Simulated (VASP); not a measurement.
A run of VASP 6.6.1 is set up as follows.

The input POSCAR:

```
B5H9
1.0
   -3.6229682900      3.6229682900      2.6550364400
    3.6229682900     -3.6229682900      2.6550364400
    3.6229682900      3.6229682900     -2.6550364400
B H
5 9
Direct
    0.2303706200      0.2303706200      0.0000000000
    0.1933508700      0.0189337500      0.1744171200
    0.8445166300      0.0189337500      0.8255828800
    0.0189337500      0.1933508700      0.1744171200
    0.0189337500      0.8445166300      0.8255828800
    0.4531173700      0.4531173700      0.0000000000
    0.3811923600      0.0446660000      0.3365263600
    0.7081396400      0.0446660000      0.6634736400
    0.0446660000      0.3811923600      0.3365263600
    0.0446660000      0.7081396400      0.6634736400
    0.9812044700      0.7183520300      0.0000000000
    0.7183520300      0.9812044700      0.0000000000
    0.7183520300      0.7183520300      0.7371475600
    0.9812044700      0.9812044700      0.2628524400
```

File INCAR.step1:

```
PREC = Accurate ; ENCUT = 520
ISMEAR = -1 ; SIGMA = 0.05
LREAL = False ; LASPH = True
NELM = 100 ; NBANDS = 25
GGA = PE ; ALGO = Normal
EDIFF = 1E-4 ; LWAVE = True
LCHARG = False
```

Contents of INCAR.step2:

```
PREC = Accurate ; ENCUT = 520
EDIFF = 1E-8 ; ISMEAR = -1
SIGMA = 0.05 ; LREAL = False
LASPH = True ; NELM = 100
ALGO = Normal ; ISIF = 2
LWAVE = False ; LCHARG = False
METAGGA = R2SCAN ; LMIXTAU = True
LEFG = True ; NBANDS = 25
ISTART = 1
```

KPOINTS

```
regular mesh
0
Gamma
  7 7 7
```

Potentials or basis: VASP PAW PBE potentials, release 64 (B, H).

Launch:

```bash
$ cat potpaw_PBE.64/B/POTCAR potpaw_PBE.64/H/POTCAR > POTCAR
$ cp INCAR.step1 INCAR
$ mpirun -np 1 vasp_std > vasp.out
$ cp INCAR.step2 INCAR
$ mpirun -np 1 vasp_std > vasp.out
```

Question: Estimate the largest force.

Answer: 0.011 eV/Å.

Question: Predict the band gap on the k mesh.

Answer: 6.13 eV, indirect (least direct gap 6.32 eV).

Question: Predict the pressure.

Answer: -0.1 GPa.

Forces in eV/Å, atoms in the order of the input:
```
B    0.000  0.000 -0.010
B    0.000 -0.002  0.008
B    0.000  0.002  0.008
B   -0.002  0.000  0.008
B    0.002  0.000  0.008
H    0.000  0.000 -0.001
H    0.000  0.010 -0.005
H    0.000 -0.010 -0.005
H    0.010  0.000 -0.005
H   -0.010  0.000 -0.005
H   -0.004  0.004 -0.001
H    0.004 -0.004 -0.001
H   -0.004 -0.004 -0.001
H    0.004  0.004 -0.001
```

Caveat: the PAW data sets were made with another functional, which shifts forces and pressure a little; an odd mesh through Γ misses points on the zone boundary, where band edges often lie.

Cost: the VASP run behind this (14 atoms in its input) took 8.2 min (wall time) on one MPI rank of Intel Xeon 6975P-C (Granite Rapids). The host was shared, so the time is rough.
